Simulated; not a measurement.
# SrCl2: the effect of functional

The system is SrCl2.

```xyz
3
Lattice="0.0000 3.4884 3.4884 3.4884 0.0000 3.4884 3.4884 3.4884 0.0000" Properties=species:S:1:pos:R:3 pbc="T T T"
Sr    0.0000    0.0000    0.0000
Cl    5.2325    5.2325    5.2325
Cl    1.7442    1.7442    1.7442
```

Alike in all runs:

* Program: an electronic-structure code
* Task: band structure
* Potentials or basis: all-electron LAPW, scalar-relativistic
* Basis error allowed: 0.002 eV/atom
* k mesh: 7 × 7 × 7
* Occupations: fermi-dirac, width 0.05 eV
* Spin: no spin polarisation

| functional | cutoff | gap on the mesh (eV) | pressure (GPa) |
| --- | --- | --- | --- |
| PBEsol | 143 eV (chosen from the basis error) | 5.18 | -1.1 |
| LDA | 143 eV (chosen from the basis error) | 4.92 | -2.8 |
| r2SCAN | 144 eV (chosen from the basis error) | ? | ? |
| PBE | 144 eV (chosen from the basis error) | 5.38 | 1.0 |

Task: What does the run with functional r2SCAN give?

Result: gap on the mesh 6.00 eV; pressure 0.3 GPa.

A k mesh can miss the band edges.

Wall time of the runs with 3 atoms in the input: PBEsol band structure, 4.7 s; LDA band structure, 4.8 s; PBE band structure, 5.7 s; r2SCAN band structure, 5.9 s. They ran on 2 threads of Arm Neoverse V2. This isn't a like-for-like benchmark. The hosts were shared, and the program was a development build.
